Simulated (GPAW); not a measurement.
Write an ASE script for GPAW 26.7.0 that does the following.

* Task: relaxation of cell and atoms
* Functional: PBE
* Dispersion: D3(BJ)
* Potentials or basis: GPAW PAW data sets (gpaw-data 1.2.1)
* Cutoff: 600 eV
* Basis: pw
* k mesh: 9 × 9 × 9
* Occupations: fermi-dirac, width 0.05 eV
* Spin: collinear spin, ferromagnetic start
* Starting moments: [1.0, 0.0, 0.0] μB
* Maxiter: 150
* Optimizer: LBFGS
* Fmax: 0.05 eV/Å
* Max steps: 60
* Convergence: density=1e-05 forces=0.0001

Si2Ni:

```
Ni Si
1.0
     0.00000    2.70300    2.70300
     2.70300    0.00000    2.70300
     2.70300    2.70300    0.00000
Ni Si
1 2
Direct
  0.00000 0.00000 0.00000
  0.75000 0.75000 0.75000
  0.25000 0.25000 0.25000
```

One way to write it, as run:

run.py

```python
from ase import Atoms
from ase.calculators.mixing import SumCalculator
from ase.filters import FrechetCellFilter
from ase.io import write
from ase.optimize import LBFGS
from dftd3.ase import DFTD3
from gpaw import GPAW, PW

atoms = Atoms(['Ni', 'Si', 'Si'],
              cell=[[0.0, 2.703, 2.703],
                    [2.703, 0.0, 2.703],
                    [2.703, 2.703, 0.0]],
              scaled_positions=[[0.0, 0.0, 0.0],
                                [0.75, 0.75, 0.75],
                                [0.25, 0.25, 0.25]],
              pbc=True)
atoms.set_initial_magnetic_moments([1.0, 0.0, 0.0])

calc = GPAW(mode=PW(600),
            xc='PBE',
            kpts={'size': (9, 9, 9), 'gamma': True},
            occupations={'name': 'fermi-dirac', 'width': 0.05},
            nbands=24,
            convergence={'density': 1e-05, 'forces': 0.0001},
            maxiter=150,
            txt='gpaw.txt')
atoms.calc = SumCalculator([calc, DFTD3(method='pbe', damping='d3bj')])
opt = LBFGS(FrechetCellFilter(atoms), trajectory='relax.traj', logfile='-')
done = opt.run(fmax=0.05, steps=60)
calc.write('gs.gpw')
write('result.traj', atoms)
print('Converged:', done)
print('Cell:', atoms.cell.cellpar().round(4))
print('Volume:', round(atoms.get_volume(), 4))
print(atoms.get_scaled_positions().round(5))
```

Potentials or basis: GPAW PAW data sets (gpaw-data 1.2.1), pw.

Launch:

```bash
$ OMP_NUM_THREADS=1 python run.py
```

Results of the run:

```json
{
  "Pressure after relaxing": "-0.5 GPa",
  "Band gap on the k mesh": "none (metal or under the smearing width)",
  "Net moment": "0.00 μB per cell",
  "Dispersion energy per atom": "-0.445 eV"
}
```

Caveat: each step starts from the last one's moments, so a moment once lost doesn't come back; the stock nickel data set gives pressures a few GPa off other programs; the relaxation stopped at its first step, so nothing moved; the real-space grid changes only in steps as the cell moves; pairwise dispersion overbinds metals, which lowers pressure and volume.

Run time: 71 s on 1 thread of Arm Neoverse V1, with other jobs on the host, peak memory 0.23 GiB.
